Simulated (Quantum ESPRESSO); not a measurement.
# HfB (Fm-3m) in Quantum ESPRESSO: reference runs

Aim: a first look at HfB with PBE, on the cell as given and on a disturbed one.

Program: Quantum ESPRESSO 7.5. These are calculated values, not measurements. Logs are shortened: lines on timing, memory, paths and dates and some standing lists are left out, and cuts for length are marked.

## (1) Starting point

The structure is cubic, space group Fm-3m (No. 225). Conventional cell: a = 4.620 Å, b = 4.620 Å, c = 4.620 Å, α = 90.00°, β = 90.00°, γ = 90.00°. Around Hf (site symmetry m-3m) lie 6 B at 2.31 Å. B (site symmetry m-3m) has 6 Hf at 2.31 Å as nearest neighbours.

## (2) Single point, PBE

The input, pw.in:

```
&CONTROL
  calculation = 'scf'
  prefix = 'pwscf'
  outdir = './tmp'
  pseudo_dir = './pseudo'
  tprnfor = .true.
  tstress = .true.
  disk_io = 'low'
/
&SYSTEM
  ibrav = 0
  nat = 2
  ntyp = 2
  ecutwfc = 60
  ecutrho = 440
  nbnd = 13
  occupations = 'smearing'
  smearing = 'fd'
  degauss = 0.00367493
/
&ELECTRONS
  conv_thr = 4d-10
  electron_maxstep = 120
  mixing_beta = 0.5
/
ATOMIC_SPECIES
Hf   178.4900 Hf-sp.oncvpsp.upf
B     10.8100 b_pbe_v1.4.uspp.F.UPF
CELL_PARAMETERS angstrom
   0.0000000000    2.3100000000    2.3100000000
   2.3100000000    0.0000000000    2.3100000000
   2.3100000000    2.3100000000    0.0000000000
ATOMIC_POSITIONS crystal
Hf     0.5000000000    0.5000000000    0.5000000000
B      0.0000000000    0.0000000000    0.0000000000
K_POINTS automatic
10 10 10 0 0 0
```

The input, pp_density.in:

```
&INPUTPP
  prefix = 'pwscf'
  outdir = './tmp'
  filplot = 'density.dat'
  plot_num = 0
/
&PLOT
  nfile = 1
  filepp(1) = 'density.dat'
  iflag = 3
  output_format = 6
  fileout = 'density.cube'
/
```

The input, pp_potential.in:

```
&INPUTPP
  prefix = 'pwscf'
  outdir = './tmp'
  filplot = 'potential.dat'
  plot_num = 11
/
&PLOT
  nfile = 1
  filepp(1) = 'potential.dat'
  iflag = 3
  output_format = 6
  fileout = 'potential.cube'
/
```

Potentials or basis: SSSP 1.3 efficiency PBE.

Launch:

```bash
$ OMP_NUM_THREADS=1 pw.x -in pw.in > pw.out
$ OMP_NUM_THREADS=1 pp.x -in pp_density.in > pp_density.out
$ OMP_NUM_THREADS=1 pp.x -in pp_potential.in > pp_potential.out
```

pw.out:

```text
This program is part of the open-source Quantum ESPRESSO suite
     for quantum simulation of materials; please cite
[... 6 lines left out ...]
     using ibrav=0 with symmetry is DISCOURAGED, use correct ibrav instead

     Subspace diagonalization in iterative solution of the eigenvalue problem:
     a serial algorithm will be used

     G-vector sticks info
     --------------------
     sticks:   dense  smooth     PW     G-vecs:    dense   smooth      PW
     Sum        1159     637    199                25893    10417    1837

     Using Slab Decomposition

     bravais-lattice index     =            0
     lattice parameter (alat)  =       6.1734  a.u.
     unit-cell volume          =     166.3652 (a.u.)^3
     number of atoms/cell      =            2
     number of atomic types    =            2
     number of electrons       =        15.00
     number of Kohn-Sham states=           13
     kinetic-energy cutoff     =      60.0000  Ry
     charge density cutoff     =     440.0000  Ry
     scf convergence threshold =      4.0E-10
     mixing beta               =       0.5000
     number of iterations used =            8  plain     mixing
     Exchange-correlation=  SLA  PW   PBX  PBC
                           (   1   4   3   4   0   0   0)

     celldm(1)=   6.173420  celldm(2)=   0.000000  celldm(3)=   0.000000
     celldm(4)=   0.000000  celldm(5)=   0.000000  celldm(6)=   0.000000

     crystal axes: (cart. coord. in units of alat)
               a(1) = (   0.000000   0.707107   0.707107 )
               a(2) = (   0.707107   0.000000   0.707107 )
               a(3) = (   0.707107   0.707107   0.000000 )

     reciprocal axes: (cart. coord. in units 2 pi/alat)
               b(1) = ( -0.707107  0.707107  0.707107 )
               b(2) = (  0.707107 -0.707107  0.707107 )
               b(3) = (  0.707107  0.707107 -0.707107 )

     PseudoPot. # 1 for Hf read from file:
     Hf-sp.oncvpsp.upf
     Pseudo is Norm-conserving + core correction, Zval = 12.0
     Generated using ONCVPSP code by D. R. Hamann
     Using radial grid of 1656 points,  8 beta functions with:
                l(1) =   0
                l(2) =   0
                l(3) =   1
                l(4) =   1
                l(5) =   2
                l(6) =   2
                l(7) =   3
                l(8) =   3

     PseudoPot. # 2 for B  read from file:
     b_pbe_v1.4.uspp.F.UPF
     Pseudo is Ultrasoft + core correction, Zval =  3.0
     Generated by new atomic code, or converted to UPF format
     Using radial grid of  781 points,  4 beta functions with:
                l(1) =   0
                l(2) =   0
                l(3) =   1
                l(4) =   1
     Q(r) pseudized with  8 coefficients,  rinner =    1.100   1.100   1.100

     atomic species   valence    mass     pseudopotential
     Hf               12.00   178.49000     Hf( 1.00)
     B                 3.00    10.81000     B ( 1.00)

     48 Sym. Ops., with inversion, found

   Cartesian axes

     site n.     atom                  positions (alat units)
         1        Hf     tau(   1) = (   0.7071068   0.7071068   0.7071068  )
         2        B      tau(   2) = (   0.0000000   0.0000000   0.0000000  )

     number of k points=    47  Fermi-Dirac smearing, width (Ry)=  0.0037
                       cart. coord. in units 2pi/alat
        k(    1) = (   0.0000000   0.0000000   0.0000000), wk =   0.0020000
        k(    2) = (   0.0707107   0.0707107  -0.0707107), wk =   0.0160000
        k(    3) = (   0.1414214   0.1414214  -0.1414214), wk =   0.0160000
        k(    4) = (   0.2121320   0.2121320  -0.2121320), wk =   0.0160000
        k(    5) = (   0.2828427   0.2828427  -0.2828427), wk =   0.0160000
        k(    6) = (  -0.3535534  -0.3535534   0.3535534), wk =   0.0080000
[... 39 lines left out ...]
        k(   46) = (  -0.0707107  -0.3535534   0.6363961), wk =   0.0480000
        k(   47) = (  -0.7071068   0.2828427   0.0000000), wk =   0.0240000

     Dense  grid:    25893 G-vectors     FFT dimensions: (  45,  45,  45)

     Smooth grid:    10417 G-vectors     FFT dimensions: (  32,  32,  32)

     Initial potential from superposition of free atoms

     starting charge      14.9979, renormalised to      15.0000
     Starting wfcs are   14 randomized atomic wfcs

     Self-consistent Calculation

     iteration #  1     ecut=    60.00 Ry     beta= 0.50
     Davidson diagonalization with overlap
     ethr =  1.00E-02,  avg # of iterations =  3.1

     total energy              =    -119.20449607 Ry
     estimated scf accuracy    <       0.19921951 Ry

     iteration #  2     ecut=    60.00 Ry     beta= 0.50
     Davidson diagonalization with overlap
     ethr =  1.33E-03,  avg # of iterations =  2.2

     total energy              =    -119.25817771 Ry
     estimated scf accuracy    <       0.00765454 Ry

     iteration #  3     ecut=    60.00 Ry     beta= 0.50
     Davidson diagonalization with overlap
     ethr =  5.10E-05,  avg # of iterations =  2.9
[... 29 lines left out ...]
     total energy              =    -119.25954255 Ry
     estimated scf accuracy    <       0.00000005 Ry

     iteration #  8     ecut=    60.00 Ry     beta= 0.50
     Davidson diagonalization with overlap
     ethr =  3.53E-10,  avg # of iterations =  2.1

     total energy              =    -119.25954257 Ry
     estimated scf accuracy    <          5.3E-09 Ry

     iteration #  9     ecut=    60.00 Ry     beta= 0.50
     Davidson diagonalization with overlap
     ethr =  3.50E-11,  avg # of iterations =  1.9

     End of self-consistent calculation

          k = 0.0000 0.0000 0.0000 (  1291 PWs)   bands (ev):

   -44.9034 -13.4153 -13.4153 -13.4153   5.2888  17.0627  17.0627  17.0627
    18.8329  18.8329  18.8329  19.0820  19.0820

          k = 0.0707 0.0707-0.0707 (  1309 PWs)   bands (ev):

   -44.8991 -13.4899 -13.4229 -13.4229   5.5764  16.1546  16.6934  16.6934
    17.7938  17.7938  19.2909  21.0672  21.0672

          k = 0.1414 0.1414-0.1414 (  1324 PWs)   bands (ev):

   -44.8877 -13.6802 -13.4425 -13.4425   6.3805  14.6305  15.3975  15.3975
    18.3792  18.3792  19.7947  23.4467  23.4467

          k = 0.2121 0.2121-0.2121 (  1314 PWs)   bands (ev):

   -44.8736 -13.9063 -13.4666 -13.4666   7.5451  13.1309  14.3427  14.3427
    19.5080  19.5080  20.3406  25.9004  25.9004
[... 38 lines left out ...]
   -44.8578 -14.0961 -13.5503 -13.4937   9.4683  11.1838  13.6292  13.6906
    20.6933  21.0192  21.9809  24.8198  26.9641

          k =-0.1414-0.2828 0.2828 (  1315 PWs)   bands (ev):

   -44.8669 -13.9628 -13.5412 -13.4662   8.1679  12.4996  13.9713  14.1358
    19.3834  20.3167  21.4343  25.1430  26.5732

          k =-0.0707-0.2121 0.2121 (  1321 PWs)   bands (ev):

   -44.8801 -13.7653 -13.5120 -13.4389   6.9549  13.9541  14.7245  14.8180
    18.2231  19.6438  20.5439  23.0413  25.6858

          k = 0.0000-0.1414 0.1414 (  1311 PWs)   bands (ev):

   -44.8924 -13.5825 -13.4671 -13.4223   6.0341  15.4777  15.6031  15.8291
    17.4935  18.8263  19.9788  21.3097  23.2544

          k = 0.2828 0.0000 0.0000 (  1307 PWs)   bands (ev):

   -44.8825 -13.6599 -13.5060 -13.5060   6.6743  13.7988  15.5782  16.4022
    16.4022  19.6890  21.3852  21.3852  24.6180

          k = 0.3536 0.0707-0.0707 (  1315 PWs)   bands (ev):

   -44.8716 -13.8030 -13.5412 -13.5402   7.4323  12.9795  14.6833  15.9354
    16.9367  20.2916  21.9878  22.6771  25.9917

          k = 0.4243 0.1414-0.1414 (  1308 PWs)   bands (ev):

   -44.8601 -13.9546 -13.5880 -13.5606   8.3992  12.2494  13.9557  15.0894
    17.8385  21.3836  22.3657  24.1386  26.7742

          k =-0.2121-0.4950 0.4950 (  1301 PWs)   bands (ev):

   -44.8525 -14.0463 -13.6441 -13.5570   9.3930  11.4591  13.6736  14.3831
    18.9529  21.7628  22.3855  25.7558  25.9790

          k =-0.1414-0.4243 0.4243 (  1295 PWs)   bands (ev):

   -44.8516 -14.0494 -13.6837 -13.5318   9.9812  10.9085  13.6477  13.9798
    20.3656  20.9197  21.8896  26.0482  26.5628

          k =-0.0707-0.3536 0.3536 (  1308 PWs)   bands (ev):

   -44.8578 -13.9739 -13.6804 -13.4944   9.0791  11.7509  13.7675  13.9197
    19.7039  21.4471  21.8649  24.1835  26.5027

          k = 0.0000-0.2828 0.2828 (  1326 PWs)   bands (ev):

   -44.8687 -13.8656 -13.6155 -13.4588   7.9213  12.9157  14.1223  14.1898
    18.7129  21.1865  21.3796  23.1498  27.9496

          k = 0.4243 0.0000 0.0000 (  1311 PWs)   bands (ev):

   -44.8636 -13.8654 -13.5863 -13.5863   7.7706  12.7197  14.6221  16.5569
    16.5569  20.3050  22.7319  22.7319  26.3682

          k = 0.4950 0.0707-0.0707 (  1301 PWs)   bands (ev):

   -44.8545 -13.9604 -13.6366 -13.6136   8.2278  12.6982  14.0835  16.2145
    17.0356  21.2179  22.8545  23.1260  27.3036

          k =-0.1414-0.5657 0.5657 (  1300 PWs)   bands (ev):

   -44.8477 -14.0060 -13.7202 -13.6132   8.7603  12.5884  13.7420  15.4105
    17.7192  22.1051  22.6388  23.8508  26.4618
[... 8 lines left out ...]
   -44.8498 -13.9411 -13.8229 -13.5399   9.6988  11.4409  13.5798  14.1630
    20.2379  20.4501  22.5538  24.1694  28.0920

          k = 0.5657 0.0000 0.0000 (  1306 PWs)   bands (ev):

   -44.8482 -14.0236 -13.6507 -13.6507   8.1440  13.2434  13.9826  16.9815
    16.9815  20.8724  22.9771  22.9771  25.8249

          k =-0.0707-0.6364 0.6364 (  1303 PWs)   bands (ev):

   -44.8439 -14.0512 -13.6986 -13.6581   8.2850  13.5761  13.7773  16.5776
    17.2013  21.8527  22.7358  22.8130  24.9961

          k = 0.0000-0.5657 0.5657 (  1302 PWs)   bands (ev):

   -44.8430 -14.0080 -13.7877 -13.6333   8.6995  13.1351  13.7410  15.6088
    17.5371  22.0966  22.8934  23.8040  24.8790

          k =-0.7071 0.0000 0.0000 (  1298 PWs)   bands (ev):

   -44.8424 -14.0823 -13.6752 -13.6752   8.1121  13.7607  13.9371  17.2345
    17.2345  21.1104  22.7885  22.7885  24.2776

          k = 0.2828 0.1414 0.0000 (  1321 PWs)   bands (ev):

   -44.8787 -13.7434 -13.5364 -13.4663   7.0096  13.6263  14.8046  15.3801
    17.5053  20.0212  21.2297  22.2845  25.6187

          k = 0.3536 0.2121-0.0707 (  1309 PWs)   bands (ev):

   -44.8663 -13.9000 -13.5938 -13.4910   8.0513  12.5971  14.0820  14.6227
    18.3262  21.0008  21.8284  23.6867  26.8947

          k =-0.2828-0.4243 0.5657 (  1311 PWs)   bands (ev):

   -44.8563 -14.0298 -13.6232 -13.5210   9.2141  11.5366  13.7065  14.1135
    19.4031  21.5115  22.0946  25.2671  25.9996
[... 13 lines left out ...]
   -44.8525 -13.9783 -13.6894 -13.5829   8.8371  12.2140  13.7656  14.8479
    18.3026  21.9516  22.5020  23.6555  27.0554

          k =-0.1414-0.4243 0.5657 (  1298 PWs)   bands (ev):

   -44.8477 -14.0050 -13.7474 -13.5886   9.4638  11.7775  13.6462  14.4015
    19.2469  21.1738  22.4383  25.2617  26.4995

          k =-0.0707-0.3536 0.4950 (  1302 PWs)   bands (ev):

   -44.8492 -13.9806 -13.7708 -13.5626   9.6228  11.5447  13.6108  14.1920
    20.0947  20.5377  22.4198  24.6427  27.2340

          k = 0.0000-0.2828 0.4243 (  1303 PWs)   bands (ev):

   -44.8563 -13.9440 -13.7122 -13.5223   8.9691  11.9483  13.7468  14.2318
    19.0956  21.7981  22.3900  23.2737  26.9222

          k =-0.1414-0.5657 0.7071 (  1304 PWs)   bands (ev):

   -44.8477 -14.0070 -13.6893 -13.6420   8.4592  13.0470  13.7830  15.7181
    17.6974  21.9874  22.6076  22.9490  26.4574

          k =-0.0707-0.4950 0.6364 (  1302 PWs)   bands (ev):

   -44.8439 -13.9930 -13.7734 -13.6469   8.8328  13.0667  13.6605  14.9156
    18.3560  21.8770  22.6878  23.4189  25.8090

          k =-0.0000-0.4243 0.5657 (  1298 PWs)   bands (ev):

   -44.8444 -13.9112 -13.8808 -13.6133   9.3102  12.3724  13.5881  14.4770
    19.1097  21.0342  22.8629  24.1735  26.1401

          k =-0.7071 0.1414 0.0000 (  1298 PWs)   bands (ev):

   -44.8424 -14.0446 -13.7152 -13.6772   8.4115  13.6314  13.8269  15.6893
    17.8963  22.2080  22.4628  22.7942  24.9045

          k =-0.1414-0.4243 0.7071 (  1294 PWs)   bands (ev):

   -44.8462 -13.9580 -13.7895 -13.6232   9.1843  12.4521  13.5694  14.4135
    19.3098  21.1209  22.8863  23.3983  26.8145

          k =-0.0707-0.3536 0.6364 (  1300 PWs)   bands (ev):

   -44.8439 -13.9250 -13.8461 -13.6457   9.3121  12.5946  13.5721  14.1741
    20.0592  20.3688  22.6985  23.8030  26.2195

          k =-0.7071 0.2828 0.0000 (  1302 PWs)   bands (ev):

   -44.8424 -13.9446 -13.8188 -13.6806   9.0498  13.5163  13.6144  13.8546
    19.4692  21.2569  22.8035  22.8335  25.9472

     the Fermi energy is    14.8390 ev

!    total energy              =    -119.25954257 Ry
     estimated scf accuracy    <          3.8E-12 Ry
     smearing contrib. (-TS)   =      -0.00082992 Ry
     internal energy E=F+TS    =    -119.25871265 Ry

     The total energy is F=E-TS. E is the sum of the following terms:
     one-electron contribution =     -11.40383949 Ry
     hartree contribution      =      13.19820546 Ry
     xc contribution           =     -31.71780967 Ry
     ewald contribution        =     -89.33526894 Ry

     convergence has been achieved in   9 iterations

     Forces acting on atoms (cartesian axes, Ry/au):

     atom    1 type  1   force =     0.00000000    0.00000000   -0.00000000
     atom    2 type  2   force =     0.00000000    0.00000000    0.00000000

     Total force =     0.000000     Total SCF correction =     0.000000

     Computing stress (Cartesian axis) and pressure

          total   stress  (Ry/bohr**3)                   (kbar)     P=      306.57
   0.00208402   0.00000000   0.00000000          306.57        0.00        0.00
   0.00000000   0.00208402   0.00000000            0.00      306.57        0.00
   0.00000000   0.00000000   0.00208402            0.00        0.00      306.57

=------------------------------------------------------------------------------=
   JOB DONE.
=------------------------------------------------------------------------------=
```

Wall time 35 s (1 thread of AMD EPYC 7R43 (Zen 3), shared host); peak memory 0.11 GiB.

Results:

```
Free energy            : -1622.6087 eV
Pressure               : 30.7 GPa
Band gap on the k mesh : none (metal or under the smearing width)
```

Levels at points of the mesh, in eV from the Fermi level:
```tsv
k point	band 5	band 6	band 7	band 8	band 9	band 10	band 11	band 12
(0.00, 0.00, 0.00)	-9.55	2.22	2.22	2.22	3.99	3.99	3.99	4.24
(0.00, 0.00, -0.50)	-5.00	-4.04	-1.37	-1.37	6.57	6.57	7.61	8.49
(0.00, -0.50, -0.50)	-6.73	-1.08	-0.90	2.40	2.40	6.27	7.95	7.95
```

Caveat: the pressure on the cell as given is tens of GPa.

## (3) Single point, PBE (atoms moved at random, drawn with an rms of 0.05 Å)

pw.in, as its differences from that of step 2:

```diff
@@ -7,3 +7,3 @@
   tstress = .true.
-  disk_io = 'low'
+  disk_io = 'nowf'
 /
@@ -33,4 +33,4 @@
 ATOMIC_POSITIONS crystal
-Hf     0.5000000000    0.5000000000    0.5000000000
-B      0.0000000000    0.0000000000    0.0000000000
+Hf     0.4967940000    0.5114140000    0.5084570000
+B     -0.0096450000   -0.0053920000   -0.0071830000
 K_POINTS automatic
```

Potentials or basis: SSSP 1.3 efficiency PBE.

Launch:

```bash
$ OMP_NUM_THREADS=1 pw.x -in pw.in > pw.out
```

Wall time 3.8 min (1 thread of AMD EPYC 7R43 (Zen 3), shared host); peak memory 0.22 GiB.

Results (log left out):

```
Free energy            : -1622.5484 eV
Pressure               : 31.4 GPa
Largest force          : 1.161 eV/Å
Band gap on the k mesh : none (metal or under the smearing width)
```

Forces in eV/Å, atoms in the order of the input:
```
Hf  -0.829 -0.559 -0.589
B    0.829  0.559  0.589
```

Stress tensor (GPa, compression positive):
```
31.99 -0.52 -0.55
-0.52 31.09 -0.37
-0.55 -0.37 31.17
```

Levels at points of the mesh, in eV from the Fermi level:
| k point | band 4 | band 5 | band 6 | band 7 | band 8 | band 9 | band 10 | band 11 | band 12 | band 13 |
| --- | --- | --- | --- | --- | --- | --- | --- | --- | --- | --- |
| (0.00, 0.00, 0.00) | -28.28 | -9.56 | 1.95 | 2.08 | 2.15 | 3.44 | 3.65 | 4.30 | 4.72 | 4.86 |
| (0.00, 0.00, -0.50) | -28.36 | -5.03 | -4.05 | -1.37 | -1.34 | 6.52 | 6.53 | 7.57 | 8.39 | 13.46 |
| (0.00, -0.50, -0.50) | -28.54 | -6.73 | -1.16 | -0.91 | 2.35 | 2.47 | 6.29 | 7.92 | 7.92 | 9.34 |
| (0.50, 0.50, 0.50) | -28.36 | -5.09 | -4.00 | -1.41 | -1.41 | 6.54 | 6.55 | 7.61 | 8.51 | 13.88 |
| (-0.50, 0.00, 0.00) | -28.36 | -5.02 | -4.06 | -1.37 | -1.33 | 6.51 | 6.52 | 7.57 | 8.37 | 13.41 |
| (0.00, -0.50, 0.00) | -28.36 | -5.03 | -4.05 | -1.38 | -1.34 | 6.52 | 6.53 | 7.58 | 8.39 | 13.46 |
| (-0.50, 0.00, -0.50) | -28.54 | -6.73 | -1.19 | -0.91 | 2.33 | 2.51 | 6.30 | 7.92 | 7.92 | 9.38 |
| (-0.50, -0.50, 0.00) | -28.54 | -6.73 | -1.19 | -0.91 | 2.34 | 2.51 | 6.30 | 7.92 | 7.92 | 9.38 |

Spin-orbit coupling is left out, which matters for the levels of Hf.
